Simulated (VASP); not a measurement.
# GaP (P6_3mc) in VASP: further runs

Aim: see how the results for GaP move with the level of theory and the settings. Levels: optB88-vdW, BEEF-vdW, optPBE-vdW. Tasks: relaxation of cell and atoms.

All numbers are computed with VASP 6.6.1; they aren't measurements. Logs are shortened: lines on timing, memory, paths and dates and some standing lists are left out, and cuts for length are marked.

## Step 1: The structure

Symmetry: P6_3mc, No. 186, hexagonal system. Conventional cell: a = 3.842 Å, b = 3.842 Å, c = 6.333 Å, α = 90.00°, β = 90.00°, γ = 120.00°. Ga (site symmetry 3m) has 4 P at 2.36 to 2.37 Å as nearest neighbours. P (site symmetry 3m) is surrounded by 4 Ga at 2.36 to 2.37 Å.

Measurements of this composition are mostly on another form, of space group No. 216.

## Step 2: Relaxation of cell and atoms, optB88-vdW

INCAR reads:

```
AGGAC = 0.0
ALGO = Fast
EDIFF = 1E-7
EDIFFG = -0.005
ENCUT = 600
GGA = BO
IBRION = 2
ISIF = 3
ISMEAR = -1
LASPH = True
LCHARG = False
LREAL = False
LUSE_VDW = True
LWAVE = False
NELM = 80
NSW = 40
PARAM1 = 0.1833333333
PARAM2 = 0.22
PREC = Accurate
SIGMA = 0.05
```

KPOINTS reads:

```
k-points
0
Gamma
  8 8 4
```

POSCAR reads:

```
GaP
1.0
    3.8417188846      0.0000000000      0.0000000000
   -1.9208594423      3.3270261483      0.0000000000
    0.0000000000      0.0000000000      6.3329327300
Ga P
2 2
Direct
    0.3333333333      0.6666666667      0.0000544900
    0.6666666667      0.3333333333      0.5000544900
    0.3333333333      0.6666666667      0.3739455100
    0.6666666667      0.3333333333      0.8739455100
```

Potentials or basis: VASP PAW PBE potentials, release 64 (Ga_d, P).

Launch:

```sh
cat potpaw_PBE.64/Ga_d/POTCAR potpaw_PBE.64/P/POTCAR > POTCAR
mpirun -np 1 vasp_std > vasp.out
```

OUTCAR:

```text
EDIFF = 1E-7
   EDIFFG = -0.005
   ENCUT = 600
   GGA = BO
   IBRION = 2
   ISIF = 3
   ISMEAR = -1
   LASPH = True
   LREAL = False
   NELM = 80
   NSW = 40
   PREC = Accurate

 ion  position               nearest neighbor table
   1  0.333  0.667  0.000-   4 2.36   4 2.36   4 2.36   3 2.37
   2  0.667  0.333  0.500-   3 2.36   3 2.36   3 2.36   4 2.37
   3  0.333  0.667  0.374-   2 2.36   2 2.36   2 2.36   1 2.37
   4  0.667  0.333  0.874-   1 2.36   1 2.36   1 2.36   2 2.37

  LATTYP: Found a hexagonal cell.
 ALAT       =     3.8417188846
 C/A-ratio  =     1.6484633364

  Lattice vectors:

 A1 = (   3.8417188846,   0.0000000000,   0.0000000000)
 A2 = (  -1.9208594423,   3.3270261483,   0.0000000000)
 A3 = (   0.0000000000,   0.0000000000,   6.3329327300)

Analysis of symmetry for initial positions (statically):
=====================================================================
 Subroutine PRICEL returns:
 Original cell was already a primitive cell.

 Routine SETGRP: Setting up the symmetry group for a
 hexagonal supercell.

 Subroutine GETGRP returns: Found 12 space group operations
 (whereof  6 operations were pure point group operations)
 out of a pool of 24 trial point group operations.

The static configuration has the point symmetry C_3v.
 The point group associated with its full space group is C_6v.

Analysis of symmetry for dynamics (positions and initial velocities):
=====================================================================
 Subroutine PRICEL returns:
 Original cell was already a primitive cell.

 Routine SETGRP: Setting up the symmetry group for a
 hexagonal supercell.

 Subroutine GETGRP returns: Found 12 space group operations
 (whereof  6 operations were pure point group operations)
 out of a pool of 24 trial point group operations.

The dynamic configuration has the point symmetry C_3v.
 The point group associated with its full space group is C_6v.

 Subroutine INISYM returns: Found 12 space group operations
 (whereof  6 operations are pure point group operations),
 and found     1 'primitive' translations

----------------------------------------------------------------------------------------

                                     Primitive cell

  volume of cell :      80.9444

  direct lattice vectors                    reciprocal lattice vectors
     3.841718885  0.000000000  0.000000000     0.260300150  0.150284361  0.000000000
    -1.920859442  3.327026148  0.000000000     0.000000000  0.300568723  0.000000000
     0.000000000  0.000000000  6.332932730     0.000000000  0.000000000  0.157904725

  length of vectors
     3.841718885  3.841718885  6.332932730     0.300568723  0.300568723  0.157904725

  position of ions in fractional coordinates (direct lattice)
     0.333333333  0.666666667  0.000054490
     0.666666667  0.333333333  0.500054490
     0.333333333  0.666666667  0.373945510
     0.666666667  0.333333333  0.873945510

  ion indices of the primitive-cell ions
   primitive index   ion index
                 1           1
                 2           2
                 3           3
                 4           4

----------------------------------------------------------------------------------------

 KPOINTS: k-points

Automatic generation of k-mesh.
 Grid dimensions read from file:
 generate k-points for:    8    8    4

 Generating k-lattice:

  Cartesian coordinates                     Fractional coordinates (reciprocal lattice)
     0.032537519  0.018785545  0.000000000     0.125000000 -0.000000000  0.000000000
     0.000000000  0.037571090  0.000000000     0.000000000  0.125000000  0.000000000
     0.000000000  0.000000000  0.039476181     0.000000000  0.000000000  0.250000000

  Length of vectors
     0.037571090  0.037571090  0.039476181

  Shift w.r.t. Gamma in fractional coordinates (k-lattice)
     0.000000000  0.000000000  0.000000000

 Subroutine IBZKPT returns following result:
 ===========================================

 Found     30 irreducible k-points:

 Following reciprocal coordinates:
            Coordinates               Weight
  0.000000  0.000000  0.000000      1.000000
  0.125000  0.000000  0.000000      6.000000
  0.250000  0.000000  0.000000      6.000000
  0.375000  0.000000  0.000000      6.000000
  0.500000  0.000000  0.000000      3.000000
  0.125000  0.125000  0.000000      6.000000
[... 16 lines left out ...]
  0.250000  0.000000  0.500000      6.000000
  0.375000  0.000000  0.500000      6.000000
 [... further k-points ...]
   k-points           NKPTS =     30   k-points in BZ     NKDIM =     30   number of bands    NBANDS=     22
   number of dos      NEDOS =    301   number of ions     NIONS =      4
   total plane-waves  NPLWV =  55296
   dimension x,y,z NGX =    32 NGY =   32 NGZ =   54
   dimension x,y,z NGXF=    64 NGYF=   64 NGZF=  108
   ions per type =               2   2
   NGX,Y,Z   is equivalent  to a cutoff of  13.85, 13.85, 14.18 a.u.
   NGXF,Y,Z  is equivalent  to a cutoff of  27.70, 27.70, 28.35 a.u.
 SYSTEM =  unknown system
   PREC   = accura    normal or accurate (medium, high low for compatibility)
   ISTART =      0    job   : 0-new  1-cont  2-samecut
   ICHARG =      2    charge: 1-file 2-atom 10-const
   ISPIN  =      1    spin polarized calculation?
   LNONCOLLINEAR =      F non collinear calculations
   LSORBIT =      F    spin-orbit coupling
   LASPH  =      T    aspherical Exc in radial PAW
   ENCUT  =  600.0 eV  44.10 Ry    6.64 a.u.   7.67  7.67 12.65*2*pi/ulx,y,z
   NELM   =     80;   NELMIN=  2; NELMDL= -5     # of ELM steps
   EDIFF  = 0.1E-06   stopping-criterion for ELM
   LREAL  =      F    real-space projection
   EDIFFG = -.5E-02   stopping-criterion for IOM
   NSW    =     40    number of steps for IOM
   IBRION =      2    ionic relax: 0-MD 1-quasi-New 2-CG
   NFREE  =      1    steps in history (QN), initial steepest desc. (CG)
   ISIF   =      3    stress and relaxation
   ISYM   =      2    0-nonsym 1-usesym 2-fastsym
   POTIM  = 0.5000    time-step for ionic-motion
   TEBEG  =    0.0;   TEEND  =   0.0 temperature during run
   PSTRESS=    0.0 pullay stress
   NELECT =      36.0000    total number of electrons
   NUPDOWN=      -1.0000    fix difference up-down
   EMIN   =  10.00;   EMAX   =-10.00  energy-range for DOS
   EFERMI =   0.00;   METHOD = LEGACY
   ISMEAR =    -1;   SIGMA  =   0.05  broadening in eV -4-tet -1-fermi 0-gaus
   EFERMI_NEDOS =   21; number of points for ismear=-14 and -15
   IALGO  =     68    algorithm
   IMIX   =      4    mixing-type and parameters
     AMIX     =   0.40;   BMIX     =  1.00
     AMIX_MAG =   1.60;   BMIX_MAG =  1.00
  volume/ion in A,a.u.               =      20.24       136.56
  Fermi-wavevector in a.u.,A,eV,Ry     =   1.249626  2.361451 21.246389  1.561566
  Thomas-Fermi vector in A             =   2.383658
   LORBIT       =      0    0 simple, 1 ext, 2 COOP (PROOUT), +10 PAW based schemes
   GGA     = BO    functional components
   LHFCALC =     F    Hartree Fock is set to
   AEXX    =    0.0000 exact exchange contribution
   IVDW_NL    =     1    kernel type
   BPARAM     = 6.3000
   IVDW    =     0    specifies the selected vdW correction
   LEPSILON=     F    determine dielectric tensor
   LRPA    =     F    only Hartree local field effects (RPA)
 conjugate gradient relaxation of ions
 non-spin polarized calculation
 RMM-DIIS sequential band-by-band and
  energy-cutoff  :      600.00
  volume of cell :       80.94
 maximum number of plane-waves:      2743
 NGX is ok and might be reduce to    32
   NGX = 15   NGY = 15   NGZ = 25

--------------------------------------- Ionic step        1  -------------------------------------------

 number of electron      36.0000003 magnetization

 Free energy of the ion-electron system (eV)
  ---------------------------------------------------
  ext. energy  EPLUGINS =         0.00000000
  ---------------------------------------------------
  free energy    TOTEN  =        -8.46466093 eV

  energy without entropy =       -8.46466090  energy(sigma->0) =       -8.46466092

------------------------ aborting loop because EDIFF is reached ----------------------------------------

  FORCE on cell =-STRESS in cart. coord.  units (eV):
  Direction    XX          YY          ZZ          XY          YZ          ZX
  --------------------------------------------------------------------------------------
  -------------------------------------------------------------------------------------
  Total        1.0687964      1.0687964      1.1591957      0.0000000      0.0000000      0.0000000
  in kB       21.1552847     21.1552847     22.9446099      0.0000000      0.0000000      0.0000000
  external PRESSURE =      21.7517264 kB  Pullay stress =       0.0000000 kB
[... 145 lines left out ...]
Total vdW correction in eV:      6.8741906

--------------------------------------- Ionic step        5  -------------------------------------------

 number of electron      36.0000009 magnetization

 Free energy of the ion-electron system (eV)
  ---------------------------------------------------
  ext. energy  EPLUGINS =         0.00000000
  ---------------------------------------------------
  free energy    TOTEN  =        -8.47904550 eV

  energy without entropy =       -8.47904546  energy(sigma->0) =       -8.47904548

 E-fermi :   5.0239     XC(G=0):  -9.7817

 val. band max:        4.3660215245   @ k =   0.0000   0.0000   0.0000
 cond. band min:       5.6485264646   @ k =   0.0000   0.0000   0.0000
 fundamental gap:      1.2825049401
 Fermi energy:         5.0239460186

 k-point     1 :       0.0000    0.0000    0.0000
  band No.  band energies     occupation
      1     -10.4537      2.00000
      2     -10.3857      2.00000
      3     -10.3811      2.00000
      4     -10.3811      2.00000
      5     -10.3681      2.00000
      6     -10.3681      2.00000
[... 574 lines left out ...]
      6     -10.3495      2.00000
[... 14 lines left out ...]
     21       7.8894      0.00000
     22       7.8894      0.00000

 [... further k-points ...]

------------------------ aborting loop because EDIFF is reached ----------------------------------------

  FORCE on cell =-STRESS in cart. coord.  units (eV):
  Direction    XX          YY          ZZ          XY          YZ          ZX
  --------------------------------------------------------------------------------------
  -------------------------------------------------------------------------------------
  Total        0.0099585      0.0099585      0.0105216      0.0000000      0.0000000     -0.0000000
  in kB        0.1919921      0.1919921      0.2028495      0.0000000      0.0000000     -0.0000000
  external PRESSURE =       0.1956112 kB  Pullay stress =       0.0000000 kB
[... 19 lines left out ...]
  FREE ENERGIE OF THE ION-ELECTRON SYSTEM (eV)
  ---------------------------------------------------
  free  energy   TOTEN  =        -8.4790455037 eV

  energy  without entropy=       -8.4790454567  energy(sigma->0) =       -8.47904548

Total vdW correction in eV:      6.8727921

 reached required accuracy - stopping structural energy minimisation
```

Run time: 5.7 min. Hardware: 1 thread of AMD EPYC 9R45 (Zen 5), shared host; peak memory 0.53 GiB.

What came out:

```yaml
Free_energy: -8.4790 eV
Relaxed_volume: 20.78 Å³/atom
Relaxed_cell: a = 3.874 Å, b = 3.874 Å, c = 6.393 Å, α = 90.00°, β = 90.00°, γ = 120.00°
Space_group_after_relaxing_to_0.05_Å: P6_3mc (No. 186)
Energy_gained_by_relaxing: 3.6 meV/atom
Ionic_steps: 5
Pressure_after_relaxing: 0.0 GPa
Band_gap_on_the_k_mesh: 1.28 eV, direct
```

Forces in eV/Å, atoms in the order of the input:
```
Ga   0.000  0.000  0.002
Ga   0.000  0.000  0.002
P    0.000  0.000 -0.002
P    0.000  0.000 -0.002
```

The path:
```csv
step,energy change (eV),largest force (eV/Å),pressure (GPa),volume (Å³)
1,0.0000,0.0135,2.18,80.94
2,-0.0110,0.0043,-0.94,84.21
3,-0.0144,0.0019,0.01,83.11
4,-0.0144,0.0013,-0.04,83.16
5,-0.0144,0.0023,0.02,83.10
```

Final structure:
```cif
data_structure
_symmetry_space_group_name_H-M 'P 1'
_symmetry_Int_Tables_number 1
_cell_length_a 3.8742
_cell_length_b 3.8742
_cell_length_c 6.3932
_cell_angle_alpha 90.000
_cell_angle_beta 90.000
_cell_angle_gamma 120.000
_cell_volume 83.10
loop_
_atom_site_label
_atom_site_type_symbol
_atom_site_fract_x
_atom_site_fract_y
_atom_site_fract_z
_atom_site_occupancy
Ga1 Ga 0.33333 0.66667 0.00013 1
Ga2 Ga 0.66667 0.33333 0.50013 1
P1 P 0.33333 0.66667 0.37387 1
P2 P 0.66667 0.33333 0.87387 1
```

Levels at points of the mesh, in eV from the valence-band top:
```tsv
k point	band 14	band 15	band 16	band 17	band 18	band 19	band 20	band 21	band 22
(0.00, 0.00, 0.00)	-1.19	-1.19	-0.18	0.00	0.00	1.28	1.50	3.67	3.67
(0.50, 0.00, 0.00)	-5.61	-4.04	-2.64	-2.36	-1.16	1.57	2.76	3.81	4.67
(0.00, 0.00, 0.50)	-3.98	-0.67	-0.67	-0.67	-0.67	2.03	2.03	4.44	4.44
(0.50, 0.00, 0.50)	-6.59	-2.11	-2.11	-2.02	-2.02	1.64	1.64	3.12	3.12
```

Caveat: the PAW data sets were made with another functional, which shifts forces and pressure a little. A k mesh can miss the band edges.

(Part 1 of 2 ends here.)
